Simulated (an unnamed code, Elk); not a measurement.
unnamed-code LAPW against Elk on HfN

```
Hf N
1.0
     0.00000    2.25586    2.25586
     2.25586    0.00000    2.25586
     2.25586    2.25586    0.00000
Hf N
1 1
Direct
  0.00000 0.00000 0.00000
  0.50000 0.50000 0.50000
```

Atoms are numbered in the order listed.

Structure from Materials Project entry mp-2828 (possibly hypothetical), not relaxed further.

Spin polarisation is left out, and whether a magnetic state lies lower isn't shown here.

Spin–orbit coupling is left out, though it moves levels of the heavy atoms by tenths of an eV or more.

All numbers are computed: DFT, PBE, all-electron LAPW, scalar-relativistic (unnamed code); DFT, PBE, all-electron APW+lo, Dirac cores, scalar-relativistic bands (Elk 11.2.3 with local patches).

For LAPW: a Γ-centred 16×16×16 k mesh, Fermi–Dirac smearing of 0.05 eV, basis error target 0.5 meV/atom, no spin polarisation. Elk uses a Γ-centred 13×13×13 k mesh, Fermi–Dirac smearing of 0.0816 eV, R·Kmax = 8 on the mean sphere radius, lmax = 10.

Levels are in eV from the Fermi level of each run, named by the unnamed code's filling and matched by band index.

Task: Give the gap or its absence and band levels at some symmetry points as each program finds them.

Result: Gap: none: with an odd electron count and no spin polarisation the bands can't all be full, a metal in this set-up (spin order or a larger cell could open a gap).
```tsv
quantity	unnamed code	Elk	difference
third level below zero at K (0.375, 0.375, 0.750)	-5.572	-5.617	-0.045
highest filled level at K (0.375, 0.375, 0.750)	-0.854	-0.895	-0.041
lowest empty level at K (0.375, 0.375, 0.750)	3.869	3.857	-0.012
third empty level at K (0.375, 0.375, 0.750)	6.032	6.069	+0.037
third level below zero at Γ (0.000, 0.000, 0.000)	-0.384	-0.418	-0.034
lowest empty level at Γ (0.000, 0.000, 0.000)	1.788	1.748	-0.040
third level below zero at U (0.625, 0.250, 0.625)	-5.572	-5.617	-0.045
highest filled level at U (0.625, 0.250, 0.625)	-0.854	-0.895	-0.041
lowest empty level at U (0.625, 0.250, 0.625)	3.869	3.857	-0.012
third empty level at U (0.625, 0.250, 0.625)	6.032	6.069	+0.037
```

Task: How closely do the listed levels (all under 8 eV) agree, and where least?

Result: On average within 34 meV; the largest difference is 45 meV, for the third level below zero at K (0.375, 0.375, 0.750). Mesh, smearing or basis can differ between the runs, so the differences give a measure of numerical error and don't rank the programs.

Wall times with 2 atoms in the input: unnamed code, 46 s on one thread (processor not recorded). Time covers all that its run computed. Some hosts were shared, so the times are rough. The unnamed code was a development build.
